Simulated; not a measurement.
GaF$_{3}$: relaxation

The command:

```bash
dft run input.yaml --threads 2 --pin off --max-ram 3584MiB --backend cpu --events-out ev --progress --plain --runs-dir out
```

Input:

```yaml
crystal:
  lattice:
    - [5.082078, 0.0, 0.0]
    - [-2.541039, 4.401209, 0.0]
    - [-2.541039, 1.46707, 4.390542]
  atoms:
    - { symbol: Ga, position: [0.0, 0.0, 0.0] }
    - { symbol: Ga, position: [0.5, 0.5, 0.5] }
    - { symbol: F, position: [0.1424, 0.6425, 0.2499] }
    - { symbol: F, position: [0.3575, 0.25, 0.2499] }
    - { symbol: F, position: [0.75, 0.8576, 0.2499] }
    - { symbol: F, position: [0.8576, 0.3575, 0.7501] }
    - { symbol: F, position: [0.6425, 0.75, 0.7501] }
    - { symbol: F, position: [0.25, 0.1424, 0.7501] }
  symmetry: { tolerance: 0.0003 }
kpoints:
  mp_grid: { grid: [5, 5, 5], shift: [0, 0, 0] }
magnetization:
  spin_polarized: false
scf:
  occupations: { method: fermi_dirac }
  lower_state_search: "off"
hamiltonian:
  pseudopotentials: { kind: paw }
  xc: pbe
basis:
  ecutwfc: 420
  fft_grid_basis: typed
relax:
  max_steps: 80
  cell: { p_target: 0.0 }
output:
  forces: true
  stress: true
  eigenvalues: true
  bader: true
  populations: true
  elf: true
  write_potential: true
  volumetric_format: npy
  dos:
    e_range: [-12, 8]
    de: 0.05
    projected: { site_lists: { F: [F], Ga: [Ga] } }
checkpoint:
  read: saved_state
```

Origin of the cell: a database entry, scaled a little.

The smearing width isn't typed, so it takes its default of 0.1 eV.

The saved state is a converged single point of the same cell.

Excerpt of the output:

```
SCF iter   1: F=—  HF=-12420.289589 eV  Δρ=6.05e-4  dr2=1.67e-4
SCF iter   2: F=—  HF=-12420.290223 eV  Δρ=2.88e-4  dr2=2.87e-5
SCF iter   3: F=—  HF=-12420.290492 eV  Δρ=1.22e-4  dr2=8.30e-6
SCF iter   4: F=—  HF=-12420.290537 eV  Δρ=2.22e-5  dr2=2.11e-7
SCF iter   5: F=-12420.290538 eV  HF=-12420.290537 eV  Δρ=1.40e-5  dr2=4.09e-8
relax step   1: F+E_penalty+E_count = -12420.290538 eV  Δ(F+E_penalty+E_count) = +0.000e0 eV  max|allowed force component| = 5.003e-2 eV/Å  Δτ_max = 0.0000 Å  P = +1.645 GPa  Ω = 98.205 Å³  ( […]
relax step   2: F+E_penalty+E_count = -12420.291814 eV  Δ(F+E_penalty+E_count) = -1.276e-3 eV  max|allowed force component| = 2.251e-2 eV/Å  Δτ_max = 0.0042 Å  P = +0.707 GPa  Ω = 99.031 Å³ […]
relax step   3: F+E_penalty+E_count = -12420.290038 eV  Δ(F+E_penalty+E_count) = +1.775e-3 eV  max|allowed force component| = 1.162e-3 eV/Å  Δτ_max = 0.0030 Å  P = +0.015 GPa  Ω = 99.652 Å³ […]
relax step   4: F+E_penalty+E_count = -12420.298009 eV  Δ(F+E_penalty+E_count) = -7.971e-3 eV  max|allowed force component| = 1.314e-3 eV/Å  Δτ_max = 0.0000 Å  P = +0.170 GPa  Ω = 99.652 Å³  stress off target by 1.75e-1 GPa […]
relax step   5: F+E_penalty+E_count = -12420.297121 eV  Δ(F+E_penalty+E_count) = +8.877e-4 eV  max|allowed force component| = 3.398e-3 eV/Å  Δτ_max = 0.0021 Å  P = -0.001 GPa  Ω = 99.865 Å³ […]
relax step   6: F+E_penalty+E_count = -12420.297901 eV  Δ(F+E_penalty+E_count) = -7.798e-4 eV  max|allowed force component| = 3.382e-3 eV/Å  Δτ_max = 0.0000 Å  P = +0.009 GPa  Ω = 99.865 Å³  stress off target by 1.20e-2 GPa […]
SCF 6 converged in 6 iterations: F = -12420.297901 eV  dr2 = 3.03e-12
basis re-selected at this cell: Δ(F+E_penalty+E_count) = -7.798e-4 eV, ΔP = +0.010 GPa vs the last step (what re-selecting the basis moved, of the pressure what is left beyond the Pulay corre […]
SCF converged after 6 iterations
Free energy (F): -12420.297901 eV
Harris-Foulkes:  -12420.297901 eV  (|F-HF|=7.28e-12)
Internal energy: -12420.297901 eV  (E = F + TS)
E sigma→0 (E₀):  -12420.297901 eV
Fermi energy:    3.596491 eV
--- Per-component energies (eV) ---
  E_band       = -457.138517
  E_kinetic    = 1467.258161
  E_local      = -8166.175440  (includes V_loc(G=0)·N_el)
  E_nonlocal   = 1315.249027
  E_hartree    = 3457.666245
  E_xc         = -607.634169
  E_vxc        = -718.742811  (∫ρ·V_xc dr)
  E_paw        = -5211.190902  (= ΣΔE_a)
  E_vpaw       = -1270.072324  (= ΣTr[D̂ρ^β])
  E_aug_tail   = 0.012280  (compensation charges beyond the density's cutoff)
  E_ewald      = -4675.483103
  E_smearing   = -0.000000  (= −TS)
  Σ components = -12420.297901   (vs F -12420.297901, Δ=0.00e0)
--- Forces (eV/Å), atoms counted from 1 ---
  atom   1  Ga     0.000000     0.000000     0.000000
  atom   2  Ga     0.000000     0.000000    -0.000000
  atom   3  F      0.001691     0.002929    -0.000000
  atom   4  F     -0.003382     0.000000    -0.000000
  atom   5  F      0.001691    -0.002929     0.000000
  atom   6  F     -0.001691    -0.002929     0.000000
  atom   7  F      0.003382     0.000000    -0.000000
  atom   8  F     -0.001691     0.002929    -0.000000
  max |Σ_I F_I| component: 1.73e-18 eV/Å
--- Stress (GPa, compression-positive) ---
        0.012049       0.000000       0.000000
       -0.000000       0.012049      -0.000000
        0.000000      -0.000000       0.002806
  P = ⅓ Tr σ = 0.0090 GPa (0.090 kbar)
--- Relaxed structure (4 steps of the walk, 4 accepted, 2 SCFs on fresh bases) ---
  F+E_penalty+E_count = -12420.297901 eV   max|allowed force component| = 3.382e-3 eV/Å   (the final SCF, on the basis selected at the relaxed cell)
  cell:  # Å, volume = 99.8651 Å³
    - [5.108092, 0.0, 0.0]
    - [-2.554046, 4.423738, -1.679e-7]
    - [-2.554046, 1.474579, 4.419425]
  atoms:
    - { symbol: Ga, position: [0.0, 0.0, 0.0] }
    - { symbol: Ga, position: [0.500000, 0.500000, 0.500000] }
    - { symbol: F, position: [0.144283, 0.644283, 0.250000] }
    - { symbol: F, position: [0.355717, 0.250000, 0.250000] }
    - { symbol: F, position: [0.75, 0.855717, 0.250000] }
    - { symbol: F, position: [0.855717, 0.355717, 0.750000] }
    - { symbol: F, position: [0.644283, 0.75, 0.750000] }
    - { symbol: F, position: [0.250000, 0.144283, 0.750000] }
--- Löwdin populations: 8 sites ---
  site symbol       q [e]
     0     Ga     11.6890
     1     Ga     11.6890
     2      F      7.4037
     3      F      7.4037
     4      F      7.4037
     5      F      7.4037
     6      F      7.4037
     7      F      7.4037
  spilling = 0.002936 (of n_electrons = 68.000000)
--- Bader charges: 8 sites ---
  site symbol  charge [e]  shift [e]
     0     Ga      2.1632     0.0121
     1     Ga      2.1632     0.0121
     2      F     -0.7211     0.0040
     3      F     -0.7211     0.0040
     4      F     -0.7211     0.0040
     5      F     -0.7211     0.0040
     6      F     -0.7211     0.0040
     7      F     -0.7211     0.0040
  estimated error of the sums over rays = 4.3e-4 e
```

Before:

Space group R-3c (No. 167); the run's cell has a = 5.082 Å, b = 5.082 Å, c = 5.281 Å, α = 61.24°, β = 118.76°, γ = 120.00°. Shortest distances: F–Ga 1.91 Å, F–F 2.70 Å.

After:

Space group R-3c (No. 167); the run's cell has a = 5.108 Å, b = 5.108 Å, c = 5.313 Å, α = 61.27°, β = 118.73°, γ = 120.00°. Shortest distances: F–Ga 1.92 Å, F–F 2.71 Å.

- Free energy lowered by: 0.9 meV/atom
- Volume change: 1.69 %
- Final pressure: 0.01 GPa
- Relaxation steps listed: 6
- Formation energy (elements under the same functional, gases as molecules, uncorrected): -2.587 eV/atom
- Gap on the mesh: 4.70 eV

Caveats: the relaxation held the start's symmetry, so the end may be a saddle point.

The run took 43 s of wall time on 2 CPU thread(s) of a shared host, from a saved density.
